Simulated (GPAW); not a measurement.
Crystal: CrB2.

```
CELL_PARAMETERS angstrom
2.97000 0.00000 0.00000
-1.48500 2.57210 0.00000
0.00000 0.00000 3.07000
ATOMIC_POSITIONS crystal
Cr 0.00000 0.00000 0.00000
B 0.66667 0.33333 0.50000
B 0.33333 0.66667 0.50000
```

```yaml
Program: GPAW 26.7.0
Task: relaxation of cell and atoms
Functional: PBEsol
Potentials_or_basis: PAW data sets generated in the run's folder for this functional
Cutoff: 800 eV
Basis: pw
k_mesh: 7 × 7 × 6
Occupations: fermi-dirac, width 0.05 eV
Spin: collinear spin, ferromagnetic start
Starting_moments: "[3.0, 0.0, 0.0] μB"
```

At the start: pressure -9.5 GPa; volume 7.82 Å³/atom.

Question: Where does the relaxation end?

Answer: Over 6 steps the energy falls by 10.2 meV/atom and the volume is 7.49 Å³/atom (-4.2 %); space group P6/mmm (No. 191, to 0.05 Å); moment 0.93 μB per cell.

The path:
```tsv
step	energy change (eV)	largest force (eV/Å)	pressure (GPa)	volume (Å³)
1	0.0000	0.0000	-9.47	23.45
2	-0.0086	0.0000	-7.96	23.30
3	-0.0294	0.0000	0.53	22.47
4	-0.0297	0.0000	0.65	22.46
5	-0.0308	0.0000	0.31	22.45
6	-0.0307	0.0000	0.04	22.46
```

Final structure:
```
CELL_PARAMETERS angstrom
2.95162 0.00000 0.00000
-1.47581 2.55618 0.00000
0.00000 0.00000 2.97734
ATOMIC_POSITIONS crystal
Cr 0.00000 0.00000 0.00000
B 0.66667 0.33333 0.50000
B 0.33333 0.66667 0.50000
```

Caveat: each step starts from the last one's moments, so a moment once lost doesn't come back; the real-space grid changes only in steps as the cell moves; a cell with one magnetic atom can't hold antiferromagnetic order, which such compounds often take.

Time and hardware: the PBEsol cell relaxation behind this (3 atoms in its input) took 2.8 min (wall time) on one thread of Intel Xeon Platinum 8375C (Ice Lake). The host was shared, so the time is rough.
